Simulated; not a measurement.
# Relaxation of YHg

Theory: DFT PBEsol, scalar-relativistic, plane waves, PAW. Settings: 420 eV cutoff, 12×12×12 k-mesh, Gaussian smearing of 0.10 eV, no spin polarisation.

What was changed: relaxed at 25 GPa.

Spin–orbit coupling is left out, which can shift energies with elements as heavy as these.

Other phases may be more stable at this pressure.

Command:

```bash
dft run input.yaml --threads 1 --pin off --max-ram 2560MiB --backend cpu --events-out ev --progress --plain --runs-dir out
```

Input:

```yaml
crystal:
  lattice:
    - [3.4247648175, 0.0, 0.0]
    - [0.0, 3.4247648175, 0.0]
    - [0.0, 0.0, 3.4247648175]
  atoms:
    - { symbol: "Y", position: [0.5, 0.5, 0.5] }
    - { symbol: Hg, position: [0.0, 0.0, 0.0] }
basis:
  ecutwfc: 420
kpoints:
  mp_grid: { grid: [12, 12, 12] }
hamiltonian:
  xc: pbesol
scf:
  occupations: { method: gaussian, width: 0.1 }
output:
  forces: true
  stress: true
  eigenvalues: true
relax:
  adjacent_minimum: "off"
  f_tol: 0.008
  max_steps: 50
  cell: { stress_tol: 0.08, p_target: 25.0 }
```

F is the free energy. Steps run on the plane waves of an earlier cell, but the last one, and at times one on the way, on a freshly chosen basis, so a repeated geometry can differ a little in energy. The relaxation lowers the enthalpy F + PV at the target pressure, so F itself can rise.

At step 2 F + PV rises: a step can overshoot before the optimiser corrects it.

Steps:

| step | F − F(1) (eV) | largest force component (eV/Å) | V (Å³/atom) | P (GPa) |
| --- | --- | --- | --- | --- |
| 1 | 0.0000 | 0.000 | 20.085 | 23.43 |
| 2 | 0.2235 | 0.000 | 19.405 | 29.51 |
| 3 | 0.0542 | 0.000 | 19.905 | 24.95 |
| 4 | 0.0542 | 0.000 | 19.905 | 24.95 |

Relaxed structure:

```cif
data_structure
_symmetry_space_group_name_H-M 'P 1'
_symmetry_Int_Tables_number 1
_cell_length_a 3.4145
_cell_length_b 3.4145
_cell_length_c 3.4145
_cell_angle_alpha 90.000
_cell_angle_beta 90.000
_cell_angle_gamma 90.000
_cell_volume 39.81
loop_
_atom_site_label
_atom_site_type_symbol
_atom_site_fract_x
_atom_site_fract_y
_atom_site_fract_z
_atom_site_occupancy
Y1 Y 0.50000 0.50000 0.50000 1
Hg1 Hg 0.00000 0.00000 0.00000 1
```

It takes space group Pm-3m (No. 221, cubic). Conventional cell: a = 3.415 Å, b = 3.415 Å, c = 3.415 Å, α = 90.00°, β = 90.00°, γ = 90.00°. Y (site symmetry m-3m) is surrounded by 8 Hg at 2.96 Å. Hg (site symmetry m-3m) is surrounded by 8 Y at 2.96 Å.

The run converged. The run took 14 s on 1 thread of Arm Neoverse V1 (shared host), peak memory 0.36 GiB.